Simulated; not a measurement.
**NbSb2**

Method: r²SCAN, scalar-relativistic; no spin polarisation; PAW, 500 eV, Γ-centred 8×8×4 mesh, 0.05 eV Gaussian smearing; PAW files: the program's generated set soft_2.

```yaml
crystal:
  lattice:
    - [5.14088, -1.83971, -0.00989]
    - [5.14088, 1.83971, -0.00989]
    - [-4.20114, 0.00000, 7.27522]
  atoms:
    - { symbol: Nb, position: [0.15184, 0.15184, 0.19068] }
    - { symbol: Nb, position: [0.84816, 0.84816, 0.80932] }
    - { symbol: Sb, position: [0.40459, 0.40459, 0.10932] }
    - { symbol: Sb, position: [0.59541, 0.59541, 0.89068] }
    - { symbol: Sb, position: [0.85107, 0.85107, 0.46432] }
    - { symbol: Sb, position: [0.14893, 0.14893, 0.53568] }
```

The chain of runs began from a measured cell (COD), expanded in volume.

The run above is the reference. The same cell was run again with other input settings; several of them aren't fit for production, so the rows show the settings' effect and aren't properties of the material.

| keys changed | outcome | ΔE (meV/atom) | P (GPa) | gap on the mesh (eV) | cell moment (μB) | largest force component (eV/Å) | SCF iterations | rough core-seconds | new warnings |
| --- | --- | --- | --- | --- | --- | --- | --- | --- | --- |
| none (reference) | converged | 0.0 | 0.0 | metal | – | 0.000 | – | – | – |
| hamiltonian.xc: "r2scan" → "pbe" | converged | – | 1.1 | metal | – | 0.137 | 7 | 28 | – |
| basis.ecutrho_ratio: 4 → 6; kpoints.mp_grid.shift: [0.5, 0.5, 0.5] | converged | -0.2 | 0.0 | metal | – | 0.005 | 8 | 30 | – |
| hamiltonian.pseudopotentials: {"kind": "paw", "source": "jth"}; crystal.symmetry: {"detect": false} | converged | – | 0.0 | metal | – | 0.014 | 11 | 80 | cutoff below recommended; radial quadrature taken |
| scf.mixing.preconditioner: "ldos" | converged | 0.0 | 0.0 | metal | – | 0.000 | 8 | 50 | – |
| basis.ecutwfc: 500 → "36.7 Ry" | converged | 0.0 | 0.0 | metal | – | 0.000 | 8 | 40 | cutoff below recommended |

These changes also left energy (to 0.1 meV/atom), pressure, gap, moment and forces as in the reference: scf.initial_density.chi_scale: 0.3.

ΔE is the energy with the smearing extrapolated to zero. It is left out where the change alters the Hamiltonian or the spin treatment. The varied runs start from atomic densities (corrected by the program's trained start where that serves), with the default search for lower states unless a row changes it.

What happens with these changes: scf.eigensolver.kind: "davidson"; scf.n_extra_bands: 16; kpoints.mp_grid.grid: [8, 8, 4] → [5, 5, 3]?

outcome converged, ΔE (meV/atom) -1.4, P (GPa) 0.0, gap on the mesh (eV) 0.13, largest force component (eV/Å) 0.033, SCF iterations 8, rough core-seconds 22.

What happens with these changes: scf.occupations.method: "gaussian" → "cold"; scf.occupations.width: 0.05 → 0.025; scf.lower_state_search: "standard"?

outcome converged, ΔE (meV/atom) 0.0, P (GPa) 0.0, gap on the mesh (eV) metal, largest force component (eV/Å) 0.003, SCF iterations 8, rough core-seconds 30.

Changing scf.mixing.preconditioner only steers the path to self-consistency, so the energy stays within 0.5 meV/atom.

Changing scf.initial_density.chi_scale only steers the path to self-consistency, so the energy stays within 0.5 meV/atom.

Other pseudopotential files need their own cutoff; where it is too low, pressure and moments show the cutoff and not the files.

1 further run (cut off, refused for memory, with changed atoms or starts, or in doubt) is left out.

Of the reference: These numbers lack spin–orbit coupling.

Hardware for the timed runs behind this: 4 threads of Intel Xeon 6975P-C (Granite Rapids). The hosts were shared with other jobs. The program was a development build.
